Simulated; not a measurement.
# AgI (F-43m): a single-point run

Aim: a sound single-point run of AgI (F-43m). The structure is shown as the input types it.

The COD entry's cell or inner coordinates are ideal or old and differ from later refinements, so a difference from it is no clean test against experiment.

Program: an electronic-structure code. Level of theory: DFT PBEsol, scalar-relativistic, plane waves, PAW. These are calculated values, not measurements.

1 further run of the same task is left out (set aside as unsound or not needed).

### 1 The structure to begin with

It takes space group F-43m (No. 216, cubic). The conventional cell has a = 6.450 Å, b = 6.450 Å, c = 6.450 Å, α = 90.00°, β = 90.00°, γ = 90.00°. Around Ag (site symmetry -43m) lie 4 I at 2.79 Å. I (site symmetry -43m) is surrounded by 4 Ag at 2.79 Å.

As a file:

```xyz
2
Lattice="0.0000 3.2249 3.2249 3.2249 0.0000 3.2249 3.2249 3.2249 0.0000" Properties=species:S:1:pos:R:3 pbc="T T T"
Ag    0.0000    0.0000    0.0000
I     4.8374    4.8374    4.8374
```

### 2 The calculation

Input file input.yaml:

```yaml
crystal:
  lattice:
    - [0.0, 3.2249115987, 3.2249115987]
    - [3.2249115987, 0.0, 3.2249115987]
    - [3.2249115987, 3.2249115987, 0.0]
  atoms:
    - { symbol: Ag, position: [0.0, 0.0, 0.0] }
    - { symbol: I, position: [0.75, 0.75, 0.75] }
basis:
  ecutwfc: 420
  ecutrho_ratio: 1
kpoints:
  mp_grid: { grid: [8, 8, 8] }
hamiltonian:
  xc: pbesol
scf:
  occupations: { method: gaussian, width: 0.05 }
  max_iter: 60
output:
  forces: true
  stress: true
```

On the command line:

```sh
$ dft run input.yaml --threads 4 --pin off --max-ram 4096MiB --backend cpu --events-out ev --progress --plain --runs-dir out
```

What happens when this is run?

This run ends as converged, with warnings (cutoff below recommended). Its log warns: «basis.ecutrho_ratio = 1 (ecutrho = 420 eV) is below the records' recommended 1680 eV»

Look at the input: basis.ecutrho_ratio is 1. The grid or cutoff for the density and potential is too coarse for the wavefunction basis: a density holds Fourier components up to twice the waves' wavevector.

Run again and compare: set basis.ecutrho_ratio to 4.

Time and hardware: of two timed runs behind this (inputs of 2 atoms), the shorter took 1.7 s of wall time and the longer 2 s, on 4 threads (processor not recorded). Of these: PBEsol single point, 2 s. The program was a development build.
